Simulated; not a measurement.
# Energy against total moment in MnNi₃

The cell (4 atoms) is MnNi₃ as a measured crystal structure (space group Pm-3m). Source: COD entry 1523338, which need not be the ambient phase.

```
Ni Mn
1.0
     3.59300    0.00000    0.00000
     0.00000    3.59300    0.00000
     0.00000    0.00000    3.59300
Ni Mn
3 1
Cartesian
  0.0000 1.7965 1.7965
  1.7965 0.0000 1.7965
  1.7965 1.7965 0.0000
  0.0000 0.0000 0.0000
```

Site labels below count the atoms in this order, from 1.

Computed with DFT, PBE, PAW, plane waves, scalar-relativistic (development build ahead of 0.2.0).

| Item | Value |
| --- | --- |
| Plane-wave cutoff | 420 eV |
| k-point mesh | 7×7×7 (Γ-centred) |
| Occupations | Gaussian smearing, 0.05 eV |

Moments by site are taken inside atomic spheres; the rest lies between them.

The total moment of the cell is held fixed (separate Fermi levels for the two spins), shared at the start among the Ni, Mn atoms with one sign; no search for lower states follows. F is the free energy per cell, and F(lowest) that of the lowest run, the runs with a free moment included. A row is the solution that its start led to, not a proven minimum at that M.

The run at M = 7.00 μB took 5.1 s on 2 threads of AMD EPYC (Zen 3), with other jobs on the host, peak memory 0.38 GiB.

| fixed M (μB/cell) | F − F(lowest) (meV/cell) | moments of Ni1 Ni2 Ni3 Mn4 (μB) |
| --- | --- | --- |
| 1.00 | 889 | -0.19 -0.19 -0.19 1.54 |
| 3.00 | 216 | -0.03 -0.03 -0.03 3.05 |
| 5.00 | ? | ? |
| 7.00 | 695 | 1.07 1.07 1.07 3.59 |
| 9.00 | 3153 | 1.44 1.44 1.44 4.00 |
| 11.00 | ? | ? |
| 13.00 | 15086 | 2.22 2.22 2.22 4.58 |

**Question.** Fill in the row for M = 5.00 μB.

**Answer.** 0 meV; moments Ni1 0.60, Ni2 0.60, Ni3 0.60, Mn4 3.24 μB.

**Question.** Fill in the row for M = 11.00 μB.

**Answer.** 7937 meV; moments Ni1 1.83, Ni2 1.83, Ni3 1.83, Mn4 4.30 μB.

**Question.** Where do runs with a free total moment end?

**Answer.** “parallel moments, free total moment [Ni1 2.00, Ni2 2.00, Ni3 2.00, Mn4 4.50 μB]” ends at 4.98 μB, 0 meV; “parallel moments scaled by 0.1, free total moment [Ni1 0.20, Ni2 0.20, Ni3 0.20, Mn4 0.45 μB]” ends at 4.98 μB, 0 meV. No free run was started from opposed moments.
